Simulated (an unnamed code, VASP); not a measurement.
# Two plane-wave programs on ZrB

The input INCAR:

```
PREC = Accurate ; ENCUT = 520
EDIFF = 1E-6 ; ISMEAR = 0
SIGMA = 0.1 ; LREAL = False
LASPH = True ; NELM = 100
ALGO = Fast ; ISIF = 2
LWAVE = False ; LCHARG = False
GGA = PS ; NBANDS = 14
```

Contents of KPOINTS:

```
regular mesh
0
Gamma
  14 14 14
```

Contents of POSCAR:

```
ZrB
1.0
    0.0465000000      2.3119102500      2.2489492500
    2.3419492500     -0.0239242500      2.3193735000
    2.3406007500      2.3809860000     -0.0225757500
Zr B
1 1
Direct
    0.0173139785     -0.0301440860      0.0231376344
    0.4826860215      0.5301440860      0.4768623656
```

Input for the unnamed code:

```yaml
crystal:
  lattice:
    - [0.0465, 2.31191025, 2.24894925]
    - [2.34194925, -0.02392425, 2.3193735]
    - [2.34060075, 2.380986, -0.02257575]
  atoms:
    - { symbol: Zr, position: [0.0173139785, -0.030144086, 0.0231376344] }
    - { symbol: B, position: [0.4826860215, 0.530144086, 0.4768623656] }
basis:
  ecutwfc: 420
kpoints:
  mp_grid: { grid: [14, 14, 14] }
hamiltonian:
  xc: pbesol
scf:
  occupations: { method: gaussian, width: 0.1 }
output:
  forces: true
  stress: true
  eigenvalues: true
```

Change from the starting cell: all atoms moved at random, cell strained at random.

Alike in both runs: task single point; functional PBEsol; k mesh 14 × 14 × 14; occupations gaussian, width 0.1 eV; no spin polarisation.

|  | VASP | unnamed code |
| --- | --- | --- |
| version | VASP 6.6.1 | unnamed code |
| potentials or method | VASP PAW PBE potentials, release 64 (Zr_sv, B) | scalar-relativistic, plane waves, PAW |
| plane-wave cutoff (eV) | 520 | 420 |
| valence electrons in the cell | 15 | 15 |

```csv
,VASP,unnamed code,unnamed code less VASP
gap on the k mesh at the Fermi level (eV),none,none,-
pressure (GPa),32.7,32.4,-0.34
largest component of the traceless stress (GPa),3.78,3.78,-0.003
rms of the force components (eV/Å),1.228,1.222,-0.0054
```

Atom by atom the forces differ by 0.005 eV/Å (rms over components). A gap of «none» marks a metal or a gap that the smearing closes.

Caveats: so large a pressure means that the cell lies far from this level's equilibrium, or that cutoff or potentials fall short (VASP); the potentials were made for another functional, which shifts forces and pressure (VASP).

Time and hardware:

- unnamed code: 77 s of wall time on 1 thread (processor not recorded), started by `dft run input.yaml --threads 1 --pin off --max-ram 1331MiB --backend cpu --events-out ev --progress --plain --runs-dir out`.

Each time is that of a single run on a host shared with other jobs, which can slow it. A time includes anything else that the run computed. The unnamed code was a development build. These times show the scale of the cost.
